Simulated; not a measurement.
**H4SO5, one structure, two calculations**

Cell: a computed structure from the Materials Project (it need not be an observed phase), atoms as given.

```
H S O
1.0
     7.03232    0.00000    0.00000
     0.58922    7.01920    0.00000
     1.24224    0.38325    8.10056
H S O
16 4 20
Cartesian
  1.4339 1.1334 4.5668
  5.6691 5.0920 7.3344
  4.8499 6.7899 4.0822
  3.1518 2.2216 0.7273
  6.7100 2.2101 0.6967
  6.1400 2.7988 2.2257
  5.6969 1.2419 1.6733
  2.5495 6.3341 1.8410
  3.0506 4.7579 1.8555
  3.5223 5.6413 3.0947
  3.1594 6.1383 6.4570
  2.0884 5.2037 7.4113
  2.7276 4.5893 5.9182
  6.1674 1.2201 6.3718
  6.0222 2.8598 5.7971
  5.2783 1.6373 4.9776
  3.0090 2.2917 3.6385
  5.8865 5.9042 0.2697
  6.0700 4.9848 4.4526
  2.8780 1.4936 7.8042
  1.7323 1.3243 3.6508
  6.9343 4.8578 0.3535
  7.1037 5.9775 4.4082
  1.8481 2.5534 7.6990
  4.1813 1.4066 3.8879
  4.4889 5.1367 0.1462
  4.6573 5.8091 4.2240
  4.2856 2.2149 7.9018
  2.8424 3.3091 4.6587
  7.3145 7.0753 7.1501
  6.0711 3.9424 3.4378
  1.4252 0.3264 0.9201
  3.0144 2.8000 2.2649
  5.7335 6.6778 1.4892
  5.8557 4.3705 5.8072
  2.9836 0.7053 6.5733
  5.9691 2.1887 1.4496
  2.7640 5.5057 2.4323
  2.8824 5.1936 6.6910
  6.0787 1.8549 5.5702
```

Sites (sets of like atoms) are named by element and the number of their first atom in this list.

First run. Level of theory: DFT, PBE, plane waves and PAW, scalar-relativistic, 420 eV cutoff, Γ-centred 3×3×3 k-points, Fermi–Dirac smearing 0.02 eV.

```
site  atom  V_zz (10²¹ V/m²)     η
  H1     1              3.83  0.11
  H5     5              1.51  0.23
 H12    12              1.27  0.24
 S17    17              4.58  0.44
 S19    19              6.32  0.66
 S20    20              4.09  0.28
 O22    22             13.63  0.17
 O23    23             12.15  0.21
 O24    24             13.48  0.17
 O25    25             14.16  0.20
 O27    27             14.00  0.97
 O35    35             14.03  0.26
 O36    36             13.51  0.14
 O39    39            -14.78  0.32
```

Second run. The same atoms and settings, except that the functional is r2SCAN and the cutoff is 500 eV.

Q: Given the first result, estimate the second.

A: 

```
site  atom    V_zz     η  change of V_zz
  H1     1    3.73  0.12           -0.10
  H5     5    1.40  0.24           -0.11
 H12    12    1.16  0.27           -0.11
 S17    17    4.95  0.44           +0.37
 S19    19    6.82  0.65           +0.50
 S20    20    4.38  0.27           +0.29
 O22    22   14.09  0.16           +0.46
 O23    23   12.59  0.21           +0.44
 O24    24   13.94  0.15           +0.46
 O25    25   14.64  0.19           +0.48
 O27    27   14.46  0.96           +0.46
 O35    35   14.51  0.24           +0.48
 O36    36   13.94  0.13           +0.43
 O39    39  -15.02  0.32           -0.24
```

The largest change of V_zz is on S19, from 6.32 to 6.82. In per cent, |V_zz| changes by -9 to -2 on H, +7 to +8 on S, +2 to +4 on O (all sites that start above 0.5). The table leaves out 26 of the 40 sites, with |V_zz| up to 16.09; their tensors move by 0.48 at most along any direction. The statements above cover all sites.

For the first run: The largest force is 0.5 eV/Å, so the atoms aren't at the calculated equilibrium and relaxing them would move these values.
For the second run: The largest force is 0.7 eV/Å, so the atoms aren't at the calculated equilibrium and relaxing them would move these values.

Of two timed runs behind this (inputs of 40 atoms), the shorter took 99 s of wall time and the longer 4.2 min, on one thread of AMD EPYC 7R43 (Zen 3). Launch command: `dft run input.yaml --threads 1 --pin off --max-ram 2560MiB --backend cpu --events-out ev --progress --plain --runs-dir out`. The hosts were shared, and the program was a development build.
